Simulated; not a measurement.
Crystal: TiSeS.

```xyz
3
Lattice="3.4883 0.0000 0.0000 -1.7441 3.0209 0.0000 0.0000 0.0000 6.1819" Properties=species:S:1:pos:R:3 pbc="T T T"
Se    1.7441    1.0070    1.5035
Ti    0.0000    2.0140    6.0952
S     0.0000    0.0000    4.7651
```

The cell comes from a database or a generator and needn't be the stable form of this composition.

| Quantity | Value |
| --- | --- |
| Program | unnamed code |
| Task | relaxation of cell and atoms |
| Functional | HSE06 |
| Potentials or basis | built-in PAW |
| Cutoff | 420 eV (not typed: the program's choice for these potentials) |
| k mesh | 6 × 6 × 4 |
| Occupations | fermi-dirac, width 0.05 eV |
| Spin | no spin polarisation |

At the start: volume 21.71 Å³/atom.

How do energy, volume and symmetry change on relaxing?

It ends after 8 steps and the volume is 23.14 Å³/atom (+6.6 %); space group P3m1 (No. 156, to 0.05 Å).

Step by step:
| step | energy change (eV) | largest force (eV/Å) | volume (Å³) |
| --- | --- | --- | --- |
| 1 | 0.0000 | 0.2664 | 65.14 |
| 2 | -0.0058 | 0.0321 | 65.82 |
| 3 | -0.0080 | 0.0498 | 66.81 |
| 4 | -0.0096 | 0.0565 | 68.06 |
| 5 | -0.0102 | 0.0178 | 68.97 |
| 6 | -0.0102 | 0.0004 | 69.23 |
| 7 | -0.0102 | 0.0009 | 69.42 |
| 8 | -0.0109 | 0.0011 | 69.42 |

Final structure:
```xyz
3
Lattice="3.4894 0.0000 0.0000 -1.7447 3.0219 0.0000 0.0000 0.0000 6.5831" Properties=species:S:1:pos:R:3 pbc="T T T"
Se    1.7447    1.0073    1.4874
Ti    0.0000    2.0146    6.5003
S     0.0000    0.0000    5.1785
```

Caveat: the plane-wave basis is chosen anew once the cell has moved, so the energies of steps on either side of that aren't comparable; this functional lacks dispersion, which binds the layers, so the pressure and a relaxed spacing across them are unreliable; the PAW data sets come from PBE, with cores solved anew for the run's functional, which leaves a small shift of forces and pressure.

Time and hardware: the HSE06 cell relaxation behind this (3 atoms in its input) took 5.5 min of wall time on one NVIDIA H100 GPU, with 2 threads of AMD EPYC 7R13 (Zen 3). The host was shared, and the program was a development build.
